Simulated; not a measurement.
# Si: single point with PBE

The system is Si.

```
CELL_PARAMETERS angstrom
0.00000 2.72185 2.72185
2.72185 0.00000 2.72185
2.72185 2.72185 0.00000
ATOMIC_POSITIONS crystal
Si 0.50000 0.50000 0.50000
Si 0.75000 0.75000 0.75000
```

```yaml
Program: an electronic-structure code
Task: single point
Functional: PBE
Potentials_or_basis: built-in PAW
Cutoff: "420 eV (not typed: the program's choice for these potentials)"
k_mesh: 8 × 8 × 8
Occupations: gaussian, width 0.025 eV
Spin: no spin polarisation
```

```
Pressure               : 1.3 GPa
Band gap on the k mesh : 0.63 eV, indirect (least direct gap 2.56 eV)
```

Levels at points of the mesh, in eV from the valence-band top:
| k point | band 1 | band 2 | band 3 | band 4 | band 5 | band 6 | band 7 | band 8 |
| --- | --- | --- | --- | --- | --- | --- | --- | --- |
| (0.00, 0.00, 0.00) | -11.91 | 0.00 | 0.00 | 0.00 | 2.56 | 2.56 | 2.56 | 3.28 |
| (0.00, 0.00, -0.50) | -9.60 | -6.94 | -1.19 | -1.19 | 1.51 | 3.34 | 3.34 | 7.71 |
| (0.00, -0.50, -0.50) | -7.79 | -7.79 | -2.83 | -2.83 | 0.72 | 0.72 | 10.04 | 10.04 |

Wall time 0.7 s on 2 threads of Intel(R) Xeon(R) Processor @ 2.70GHz (shared host), peak memory 0.3 GiB.

A k mesh can miss the band edges. A hybrid or GW would open this gap; PBE tends to underestimate it.
